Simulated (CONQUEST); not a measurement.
CdTe under changes of volume

One of the cells (32.922 Å³/atom); the others are scaled copies at fixed shape and fractional positions:

```
CELL_PARAMETERS angstrom
4.53255 0.00000 0.00000
0.00000 4.53255 0.00000
0.00000 0.00000 6.41000
ATOMIC_POSITIONS crystal
Te 0.00000 0.50000 0.25000
Te 0.50000 0.00000 0.75000
Cd 0.00000 0.00000 0.00000
Cd 0.50000 0.50000 0.50000
```

* Program: CONQUEST 1.3
* Functional: PBE
* Potentials or basis: PseudoDojo NC PBE, DZP, grid of 48 × 48 × 60 points
* k mesh: 6 × 6 × 4
* Occupations: fermi-dirac, width 0.05 eV
* Spin: no spin polarisation

```csv
volume (Å³/atom),energy over the lowest point (meV/atom),pressure (GPa),gap on the mesh (eV)
30.947,126.19,8.9,1.31
31.605,92.71,7.5,1.23
32.263,64.74,6.2,1.15
32.922,42.14,4.8,1.08
33.580,?,?,?
34.239,10.14,3.0,0.94
34.897,0.00,2.0,0.88
```

Task: What does the run at 33.580 Å³/atom give?

Result: Energy over the lowest point 24.19 meV/atom; pressure 3.9 GPa; gap on the mesh 1.01 eV.

Worked out: A Birch-Murnaghan fit of order 3 (a polynomial in V^(-2/3)) to the other rows has no minimum within the range. It gives 24.05 meV/atom at 33.580 Å³/atom, against the run's 24.19, and -dE/dV = 3.9 GPa, against 3.9. A straight line through the other rows of the gap, of slope -3.58 eV per unit of ln V, gives 1.01 eV, against the run's 1.01.

Energies are extrapolated to zero smearing.

Caveats: spin-orbit coupling is left out, which moves the levels of the heavy elements; the basis of atomic orbitals isn't converged, which shifts pressures, moduli and gaps; the run breaks the cell's symmetry a little (some runs).

A mesh can miss the band edges.

Cost: 7 timed runs behind this (PBE equation of state) took 31 to 38 s of wall time each (median 33 s), on one thread of Intel Xeon Platinum 8488C (Sapphire Rapids). Launch command: `Conquest`. The hosts were shared, so the times are rough.
